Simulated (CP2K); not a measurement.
Crystal: AlPt3.

```
CELL_PARAMETERS angstrom
3.88993 0.00000 0.00000
0.00000 3.88993 0.00000
0.00000 0.00000 3.88993
ATOMIC_POSITIONS crystal
Pt 0.50000 0.00000 0.50000
Pt 0.50000 0.50000 0.00000
Pt 0.00000 0.50000 0.50000
Al 0.00000 0.00000 0.00000
```

The cell comes from a database or a generator and needn't be the stable form of this composition.

Base run:

- Program: CP2K 2026.2
- Functional: vdW-DF-cx
- Potentials or basis: POTENTIAL_UZH Pt GTH-PBE-q18, Al GTH-PBE-q3; TZVP-MOLOPT-PBE-GTH basis
- Density cutoff: 9184 eV
- k mesh: 7 × 7 × 7
- Occupations: fermi-dirac, width 0.05 eV
- Spin: no spin polarisation

Its results: band gap on the k mesh none (metal or under the smearing width); pressure -0.5 GPa.

Problem. The run is repeated on the same cell with these changes: functional from vdW-DF-cx to PBEsol. What comes out?

Solution. Band gap on the k mesh none (metal or under the smearing width); pressure -2.4 GPa.

Caveats: the potentials were made for another functional, which shifts forces and pressure; the basis of atomic orbitals isn't converged, which shifts pressures, moduli and gaps.

Time and hardware: of two timed runs behind this (inputs of 4 atoms), the shorter took 67 s of wall time and the longer 70 s, on one thread of Arm Neoverse V2. Launch command: `OMP_NUM_THREADS=1 cp2k.psmp -i alpt3_charges.inp -o alpt3_charges.out`. The hosts were shared with other jobs, which can slow a run.
